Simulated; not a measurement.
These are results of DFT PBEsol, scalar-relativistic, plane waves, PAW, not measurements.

Settings: cutoff 420 eV, Γ-centred mesh 8×8×8 on the computed 6-atom cell, Gaussian smearing of 0.10 eV; no spin polarisation.

Structure with the computed forces (eV/Å) in the last three columns:

```xyz
6
Lattice="0.0000 3.7645 3.7645 3.6505 0.0000 3.7645 3.6505 3.7645 0.0000" Properties=species:S:1:pos:R:3:forces:R:3 pbc="T T T" pressure_GPa=-4.43
Li    3.6505    3.7645    3.7645    0.0000    0.0000    0.0000
Li    5.4758    5.6468    5.6468    0.0000    0.0000    0.0000
Pt    0.7961    0.9197    1.0761    1.0390   -0.1670   -0.6020
Pt    0.7961    2.8448    2.6884    1.0390    0.1670    0.6020
Pt    2.8544    2.6884    0.9197   -1.0390    0.6020   -0.1670
Pt    2.8544    1.0761    2.8448   -1.0390   -0.6020    0.1670
```

Stress tensor (GPa, compression positive):

```
-5.29  0.00  0.00
 0.00 -4.01  0.00
 0.00  0.00 -4.01
```

Spin–orbit coupling is left out, which can shift energies with elements as heavy as these.

Time and hardware: the PBEsol single point behind this (6 atoms in its input) took 30 s (wall time) on one thread (processor not recorded). The program was a development build.
